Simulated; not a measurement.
Crystal: TaSe2.

```xyz
3
Lattice="3.5098 0.0000 0.0000 -1.7549 3.0396 0.0000 0.0000 0.0000 6.5996" Properties=species:S:1:pos:R:3 pbc="T T T"
Ta    0.0000    0.0000    0.0000
Se    0.0000    2.0264    1.6275
Se    1.7549    1.0132    4.9721
```

The cell is a database's computed one.

Program: an electronic-structure code. Alike in all runs: task density of states; potentials or basis all-electron LAPW, scalar-relativistic; no spin polarisation; cell as given; k mesh 9 × 9 × 4; cutoff (eV) 271; smearing fermi-dirac 0.05 eV; basis error allowed 0.002 eV/atom.

Question: Order these runs on this cell by their pressure, lowest first.
A. level PBEsol
B. level PBEsol+U; U Ta d U = 8 eV
C. level PBEsol+U; U Ta d U = 4 eV

Answer: A (-2.6 GPa), C (-0.8 GPa), B (2.2 GPa).

Caveats: this functional lacks dispersion, which binds the layers, so the pressure and a relaxed spacing across them are unreliable; U is the effective U less J, on atomic orbitals that reach past the spheres (some runs); U without spin polarisation on a metal has little footing (some runs).

Timing: 3 timed runs behind this (inputs of 3 atoms) took 44 to 82 s of wall time each, on 2 threads of Intel Xeon at 2.5 GHz (Skylake/Cascade Lake). The hosts were shared, and the program was a development build.
